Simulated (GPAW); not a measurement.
# CdTe (F-43m) in GPAW: notebook

One crystal, CdTe, is run at these levels: PBEsol, LDA; tasks: relaxation of cell and atoms, single point.

Program: GPAW 26.7.0. These are calculated values, not measurements. Logs are shortened: lines on timing, memory, paths and dates and some standing lists are left out, and cuts for length are marked. The log counts tension as positive stress, the text compression.

**Experimental background.**

From a printed reference work, data compilation, for a bulk crystal of CdTe at 0 K: band gap 1.607 eV.

The results are compared with them further down.

## 1. Starting point

It takes space group F-43m (No. 216, cubic). Conventional cell: a = 6.410 Å, b = 6.410 Å, c = 6.410 Å, α = 90.00°, β = 90.00°, γ = 90.00°. Around Te (site symmetry -43m) lie 4 Cd at 2.78 Å. Cd (site symmetry -43m) is surrounded by 4 Te at 2.78 Å.

## 2. Relaxation of cell and atoms, PBEsol, target pressure 5 GPa, at which the enthalpy is minimised

run.py

```python
from ase import Atoms
from ase.filters import FrechetCellFilter
from ase.io import write
from ase.optimize import BFGS
from ase.units import GPa
from gpaw import GPAW, PW, setup_paths

setup_paths.insert(0, '.')

atoms = Atoms(['Te', 'Cd'],
              cell=[[0.0, 3.205, 3.205],
                    [3.205, 0.0, 3.205],
                    [3.205, 3.205, 0.0]],
              scaled_positions=[[0.75, 0.75, 0.75],
                                [0.0, 0.0, 0.0]],
              pbc=True)

calc = GPAW(mode=PW(600),
            xc='PBEsol',
            kpts={'size': (7, 7, 7), 'gamma': True},
            occupations={'name': 'fermi-dirac', 'width': 0.05},
            nbands=18,
            convergence={'density': 1e-05, 'forces': 0.0001},
            maxiter=150,
            txt='gpaw.txt')
atoms.calc = calc
opt = BFGS(FrechetCellFilter(atoms, scalar_pressure=5 * GPa), trajectory='relax.traj', logfile='-')
done = opt.run(fmax=0.02, steps=60)
calc.write('gs.gpw')
write('result.traj', atoms)
print('Converged:', done)
print('Cell:', atoms.cell.cellpar().round(4))
print('Volume:', round(atoms.get_volume(), 4))
print(atoms.get_scaled_positions().round(5))
```

Potentials or basis: PAW data sets generated in the run's folder for this functional, pw.

The run is started by

```bash
gpaw-setup -f PBEsol Cd Te
OMP_NUM_THREADS=1 python run.py
```

gpaw.txt:

```text
__  _  _
 | _ |_)|_||  |
 |__||  | ||/\| - 26.7.0

Input parameters:
  mode=PW(ecut=600.0),
  convergence={'density': 1e-05, 'forces': 0.0001},
  kpts=MonkhorstPack(size=(7, 7, 7), gamma=True),
  maxiter=150,
  nbands=18,
  occupations=Occupations(name='fermi-dirac', width=0.05),
  xc=XC(name='PBEsol')

Diagonalizing LCAO Hamiltonian
Converting LCAO to pw mode

                      Te

       Cd

Atoms  # Å, Bohr magnetons
|   | symbol |        x |        y |        z |    initial magnetic moments |
|---|--------|----------|----------|----------|-----------------------------|
| 0 |     Te | 4.807500 | 4.807500 | 4.807500 | ( 0.0000,  0.0000,  0.0000) |
| 1 |     Cd | 0.000000 | 0.000000 | 0.000000 | ( 0.0000,  0.0000,  0.0000) |

Unit cell  # Å
| periodic |        x |        y |        z |  lengths |    angles |
|----------|----------|----------|----------|----------|-----------|
|      yes | 0.000000 | 3.205000 | 3.205000 | 4.532554 | 60.000000 |
|      yes | 3.205000 | 0.000000 | 3.205000 | 4.532554 | 60.000000 |
|      yes | 3.205000 | 3.205000 | 0.000000 | 4.532554 | 60.000000 |

Number of symmetries: 24
Symmetry operations  # r_c * U_cc + t_c -> r_c
|    | kind |            matrix            |
|----|------|------------------------------|
|  0 |  E   |  1, 0, 0,  0, 1, 0,  0, 0, 1 |
|  1 |  σ   |  1, 0, 0,  0, 0, 1,  0, 1, 0 |
|  2 |  σ   |  1, 0,-1,  0, 1,-1,  0, 0,-1 |
|  3 |  C3  |  1, 0,-1,  0, 0,-1,  0, 1,-1 |
|  4 |  C3  |  1,-1, 0,  0,-1, 1,  0,-1, 0 |
|  5 |  σ   |  1,-1, 0,  0,-1, 0,  0,-1, 1 |
|  6 |  σ   |  0, 1, 0,  1, 0, 0,  0, 0, 1 |
|  7 |  C3  |  0, 1, 0,  0, 0, 1,  1, 0, 0 |
|  8 |  C2  |  0, 1,-1,  1, 0,-1,  0, 0,-1 |
|  9 |  S4  |  0, 1,-1,  0, 0,-1,  1, 0,-1 |
| 10 |  C3  |  0, 0, 1,  1, 0, 0,  0, 1, 0 |
| 11 |  σ   |  0, 0, 1,  0, 1, 0,  1, 0, 0 |
| 12 |  S4  |  0, 0,-1,  1, 0,-1,  0, 1,-1 |
| 13 |  C3  |  0, 0,-1,  0, 1,-1,  1, 0,-1 |
| 14 |  S4  |  0,-1, 1,  1,-1, 0,  0,-1, 0 |
| 15 |  C2  |  0,-1, 1,  0,-1, 0,  1,-1, 0 |
| 16 |  C3  |  0,-1, 0,  1,-1, 0,  0,-1, 1 |
| 17 |  S4  |  0,-1, 0,  0,-1, 1,  1,-1, 0 |
| 18 |  S4  | -1, 1, 0, -1, 0, 1, -1, 0, 0 |
| 19 |  C3  | -1, 1, 0, -1, 0, 0, -1, 0, 1 |
| 20 |  C3  | -1, 0, 1, -1, 1, 0, -1, 0, 0 |
| 21 |  S4  | -1, 0, 1, -1, 0, 0, -1, 1, 0 |
| 22 |  σ   | -1, 0, 0, -1, 1, 0, -1, 0, 1 |
| 23 |  C2  | -1, 0, 0, -1, 0, 1, -1, 1, 0 |
[... 193 lines left out ...]
Stress tensor  # eV/Ang^3
|         x |         y |         z |
|-----------|-----------|-----------|
| -0.007863 |  0.000000 |  0.000000 |
|  0.000000 | -0.007863 | -0.000000 |
|  0.000000 | -0.000000 | -0.007863 |

Forces  # eV/Ang
|        x |        y |        z |
|----------|----------|----------|
| -0.00000 |  0.00000 |  0.00000 |  # Te   0
|  0.00000 | -0.00000 | -0.00000 |  # Cd   1

Interpolating wave functions to new cell

                      Te

       Cd

Atoms  # Å, Bohr magnetons
|   | symbol |        x |         y |         z |    initial magnetic moments |
|---|--------|----------|-----------|-----------|-----------------------------|
| 0 |     Te | 4.781181 |  4.781181 |  4.781181 | ( 0.0000,  0.0000,  0.0000) |
| 1 |     Cd | 0.000000 | -0.000000 | -0.000000 | ( 0.0000,  0.0000,  0.0000) |

Unit cell  # Å
| periodic |         x |         y |        z |  lengths |    angles |
|----------|-----------|-----------|----------|----------|-----------|
|      yes | -0.000000 |  3.187454 | 3.187454 | 4.507741 | 60.000000 |
|      yes |  3.187454 | -0.000000 | 3.187454 | 4.507741 | 60.000000 |
|      yes |  3.187454 |  3.187454 | 0.000000 | 4.507741 | 60.000000 |

Number of symmetries: 24
Symmetry operations  # r_c * U_cc + t_c -> r_c
|    | kind |            matrix            |
|----|------|------------------------------|
|  0 |  E   |  1, 0, 0,  0, 1, 0,  0, 0, 1 |
|  1 |  σ   |  1, 0, 0,  0, 0, 1,  0, 1, 0 |
|  2 |  σ   |  1, 0,-1,  0, 1,-1,  0, 0,-1 |
|  3 |  C3  |  1, 0,-1,  0, 0,-1,  0, 1,-1 |
|  4 |  C3  |  1,-1, 0,  0,-1, 1,  0,-1, 0 |
|  5 |  σ   |  1,-1, 0,  0,-1, 0,  0,-1, 1 |
|  6 |  σ   |  0, 1, 0,  1, 0, 0,  0, 0, 1 |
|  7 |  C3  |  0, 1, 0,  0, 0, 1,  1, 0, 0 |
|  8 |  C2  |  0, 1,-1,  1, 0,-1,  0, 0,-1 |
|  9 |  S4  |  0, 1,-1,  0, 0,-1,  1, 0,-1 |
| 10 |  C3  |  0, 0, 1,  1, 0, 0,  0, 1, 0 |
| 11 |  σ   |  0, 0, 1,  0, 1, 0,  1, 0, 0 |
| 12 |  S4  |  0, 0,-1,  1, 0,-1,  0, 1,-1 |
| 13 |  C3  |  0, 0,-1,  0, 1,-1,  1, 0,-1 |
| 14 |  S4  |  0,-1, 1,  1,-1, 0,  0,-1, 0 |
| 15 |  C2  |  0,-1, 1,  0,-1, 0,  1,-1, 0 |
| 16 |  C3  |  0,-1, 0,  1,-1, 0,  0,-1, 1 |
| 17 |  S4  |  0,-1, 0,  0,-1, 1,  1,-1, 0 |
| 18 |  S4  | -1, 1, 0, -1, 0, 1, -1, 0, 0 |
| 19 |  C3  | -1, 1, 0, -1, 0, 0, -1, 0, 1 |
| 20 |  C3  | -1, 0, 1, -1, 1, 0, -1, 0, 0 |
| 21 |  S4  | -1, 0, 1, -1, 0, 0, -1, 1, 0 |
| 22 |  σ   | -1, 0, 0, -1, 1, 0, -1, 0, 1 |
| 23 |  C2  | -1, 0, 0, -1, 0, 1, -1, 1, 0 |
[... 193 lines left out ...]
Stress tensor  # eV/Ang^3
|         x |         y |         z |
|-----------|-----------|-----------|
| -0.012988 |  0.000000 |  0.000000 |
|  0.000000 | -0.012988 |  0.000000 |
|  0.000000 |  0.000000 | -0.012988 |

Forces  # eV/Ang
|        x |        y |        z |
|----------|----------|----------|
|  0.00000 |  0.00000 | -0.00000 |  # Te   0
| -0.00000 | -0.00000 | -0.00000 |  # Cd   1

Interpolating wave functions to new cell

                     Te

       Cd

Atoms  # Å, Bohr magnetons
|   | symbol |         x |         y |         z |    initial magnetic moments |
|---|--------|-----------|-----------|-----------|-----------------------------|
| 0 |     Te |  4.695212 |  4.695212 |  4.695212 | ( 0.0000,  0.0000,  0.0000) |
| 1 |     Cd | -0.000000 | -0.000000 | -0.000000 | ( 0.0000,  0.0000,  0.0000) |

Unit cell  # Å
| periodic |        x |         y |         z |  lengths |    angles |
|----------|----------|-----------|-----------|----------|-----------|
|      yes | 0.000000 |  3.130142 |  3.130142 | 4.426689 | 60.000000 |
|      yes | 3.130142 | -0.000000 |  3.130142 | 4.426689 | 60.000000 |
|      yes | 3.130142 |  3.130142 | -0.000000 | 4.426689 | 60.000000 |

Number of symmetries: 24
Symmetry operations  # r_c * U_cc + t_c -> r_c
|    | kind |            matrix            |
|----|------|------------------------------|
|  0 |  E   |  1, 0, 0,  0, 1, 0,  0, 0, 1 |
|  1 |  σ   |  1, 0, 0,  0, 0, 1,  0, 1, 0 |
|  2 |  σ   |  1, 0,-1,  0, 1,-1,  0, 0,-1 |
|  3 |  C3  |  1, 0,-1,  0, 0,-1,  0, 1,-1 |
|  4 |  C3  |  1,-1, 0,  0,-1, 1,  0,-1, 0 |
|  5 |  σ   |  1,-1, 0,  0,-1, 0,  0,-1, 1 |
|  6 |  σ   |  0, 1, 0,  1, 0, 0,  0, 0, 1 |
|  7 |  C3  |  0, 1, 0,  0, 0, 1,  1, 0, 0 |
|  8 |  C2  |  0, 1,-1,  1, 0,-1,  0, 0,-1 |
|  9 |  S4  |  0, 1,-1,  0, 0,-1,  1, 0,-1 |
| 10 |  C3  |  0, 0, 1,  1, 0, 0,  0, 1, 0 |
| 11 |  σ   |  0, 0, 1,  0, 1, 0,  1, 0, 0 |
| 12 |  S4  |  0, 0,-1,  1, 0,-1,  0, 1,-1 |
| 13 |  C3  |  0, 0,-1,  0, 1,-1,  1, 0,-1 |
| 14 |  S4  |  0,-1, 1,  1,-1, 0,  0,-1, 0 |
| 15 |  C2  |  0,-1, 1,  0,-1, 0,  1,-1, 0 |
| 16 |  C3  |  0,-1, 0,  1,-1, 0,  0,-1, 1 |
| 17 |  S4  |  0,-1, 0,  0,-1, 1,  1,-1, 0 |
| 18 |  S4  | -1, 1, 0, -1, 0, 1, -1, 0, 0 |
| 19 |  C3  | -1, 1, 0, -1, 0, 0, -1, 0, 1 |
| 20 |  C3  | -1, 0, 1, -1, 1, 0, -1, 0, 0 |
| 21 |  S4  | -1, 0, 1, -1, 0, 0, -1, 1, 0 |
| 22 |  σ   | -1, 0, 0, -1, 1, 0, -1, 0, 1 |
| 23 |  C2  | -1, 0, 0, -1, 0, 1, -1, 1, 0 |
[... 170 lines left out ...]
|          1 |        -3.880 |     2.000 |
|          2 |        -3.880 |     2.000 |
|          3 |        -3.880 |     2.000 |
|          4 |        -3.529 |     2.000 |
|          5 |        -3.529 |     2.000 |
[... 10 lines left out ...]
|         16 |        14.733 |     0.000 |
|         17 |        14.733 |     0.000 |

Gap: 0.968 eV
Transition (v -> c):
  (s=0, k=0, n=8, [0.00, 0.00, 0.00]) -> (s=0, k=0, n=9, [0.00, 0.00, 0.00])
No difference between direct/indirect transitions

Stress tensor  # eV/Ang^3
|         x |         y |         z |
|-----------|-----------|-----------|
| -0.032911 |  0.000000 |  0.000000 |
|  0.000000 | -0.032911 |  0.000000 |
|  0.000000 |  0.000000 | -0.032911 |

Forces  # eV/Ang
|       x |       y |       z |
|---------|---------|---------|
| 0.00000 | 0.00000 | 0.00000 |  # Te   0
| 0.00000 | 0.00000 | 0.00000 |  # Cd   1

Interpolating wave functions to new cell

                     Te

       Cd

Atoms  # Å, Bohr magnetons
|   | symbol |         x |         y |         z |    initial magnetic moments |
|---|--------|-----------|-----------|-----------|-----------------------------|
| 0 |     Te |  4.702148 |  4.702148 |  4.702148 | ( 0.0000,  0.0000,  0.0000) |
| 1 |     Cd | -0.000000 | -0.000000 | -0.000000 | ( 0.0000,  0.0000,  0.0000) |

Unit cell  # Å
| periodic |        x |         y |         z |  lengths |    angles |
|----------|----------|-----------|-----------|----------|-----------|
|      yes | 0.000000 |  3.134765 |  3.134765 | 4.433227 | 60.000000 |
|      yes | 3.134765 | -0.000000 |  3.134765 | 4.433227 | 60.000000 |
|      yes | 3.134765 |  3.134765 | -0.000000 | 4.433227 | 60.000000 |

Number of symmetries: 24
Symmetry operations  # r_c * U_cc + t_c -> r_c
|    | kind |            matrix            |
|----|------|------------------------------|
|  0 |  E   |  1, 0, 0,  0, 1, 0,  0, 0, 1 |
|  1 |  σ   |  1, 0, 0,  0, 0, 1,  0, 1, 0 |
|  2 |  σ   |  1, 0,-1,  0, 1,-1,  0, 0,-1 |
|  3 |  C3  |  1, 0,-1,  0, 0,-1,  0, 1,-1 |
|  4 |  C3  |  1,-1, 0,  0,-1, 1,  0,-1, 0 |
|  5 |  σ   |  1,-1, 0,  0,-1, 0,  0,-1, 1 |
|  6 |  σ   |  0, 1, 0,  1, 0, 0,  0, 0, 1 |
|  7 |  C3  |  0, 1, 0,  0, 0, 1,  1, 0, 0 |
|  8 |  C2  |  0, 1,-1,  1, 0,-1,  0, 0,-1 |
|  9 |  S4  |  0, 1,-1,  0, 0,-1,  1, 0,-1 |
| 10 |  C3  |  0, 0, 1,  1, 0, 0,  0, 1, 0 |
| 11 |  σ   |  0, 0, 1,  0, 1, 0,  1, 0, 0 |
| 12 |  S4  |  0, 0,-1,  1, 0,-1,  0, 1,-1 |
| 13 |  C3  |  0, 0,-1,  0, 1,-1,  1, 0,-1 |
| 14 |  S4  |  0,-1, 1,  1,-1, 0,  0,-1, 0 |
| 15 |  C2  |  0,-1, 1,  0,-1, 0,  1,-1, 0 |
| 16 |  C3  |  0,-1, 0,  1,-1, 0,  0,-1, 1 |
| 17 |  S4  |  0,-1, 0,  0,-1, 1,  1,-1, 0 |
| 18 |  S4  | -1, 1, 0, -1, 0, 1, -1, 0, 0 |
| 19 |  C3  | -1, 1, 0, -1, 0, 0, -1, 0, 1 |
| 20 |  C3  | -1, 0, 1, -1, 1, 0, -1, 0, 0 |
| 21 |  S4  | -1, 0, 1, -1, 0, 0, -1, 1, 0 |
| 22 |  σ   | -1, 0, 0, -1, 1, 0, -1, 0, 1 |
| 23 |  C2  | -1, 0, 0, -1, 0, 1, -1, 1, 0 |
[... 173 lines left out ...]
|          5 |        -3.565 |     2.000 |
[... 10 lines left out ...]
|         16 |        14.682 |     0.000 |
|         17 |        14.682 |     0.000 |

Gap: 0.954 eV
Transition (v -> c):
  (s=0, k=0, n=8, [0.00, 0.00, 0.00]) -> (s=0, k=0, n=9, [0.00, 0.00, 0.00])
No difference between direct/indirect transitions

Stress tensor  # eV/Ang^3
|         x |         y |         z |
|-----------|-----------|-----------|
| -0.031103 |  0.000000 | -0.000000 |
|  0.000000 | -0.031103 | -0.000000 |
| -0.000000 | -0.000000 | -0.031103 |

Forces  # eV/Ang
|        x |        y |        z |
|----------|----------|----------|
| -0.00000 | -0.00000 |  0.00000 |  # Te   0
|  0.00000 |  0.00000 | -0.00000 |  # Cd   1

# Writing to gs.gpw (mode='')
```

Wall time 55 s (1 thread of Arm Neoverse V2, shared host); peak memory 0.22 GiB.

What came out:

```yaml
Free_energy: -5.6764 eV
Relaxed_volume: 30.80 Å³/atom
Relaxed_cell: a = 4.433 Å, b = 4.433 Å, c = 4.433 Å, α = 60.00°, β = 60.00°, γ = 60.00°
Space_group_after_relaxing_to_0.05_Å: F-43m (No. 216)
Energy_change_on_relaxing_the_enthalpy_is_what_falls: +40.0 meV/atom
Ionic_steps: 4
Pressure_after_relaxing: 5.0 GPa
Band_gap_on_the_k_mesh: 0.95 eV, direct
```

The path:
| step | energy change (eV) | largest force (eV/Å) | pressure (GPa) | volume (Å³) |
| --- | --- | --- | --- | --- |
| 1 | 0.0000 | 0.0000 | 1.26 | 65.84 |
| 2 | 0.0113 | 0.0000 | 2.08 | 64.77 |
| 3 | 0.0886 | 0.0000 | 5.27 | 61.34 |
| 4 | 0.0799 | 0.0000 | 4.98 | 61.61 |

Final structure:
```
Te Cd
1.0
     0.00000    3.13477    3.13477
     3.13477    0.00000    3.13477
     3.13477    3.13477    0.00000
Te Cd
1 1
Cartesian
  4.7021 4.7021 4.7021
  0.0000 0.0000 0.0000
```

Caveat: the real-space grid changes only in steps as the cell moves; spin-orbit coupling is left out, which moves the levels of the heavy elements. A hybrid or GW would open this gap; PBEsol tends to underestimate it.

[end of part 1 of 2]
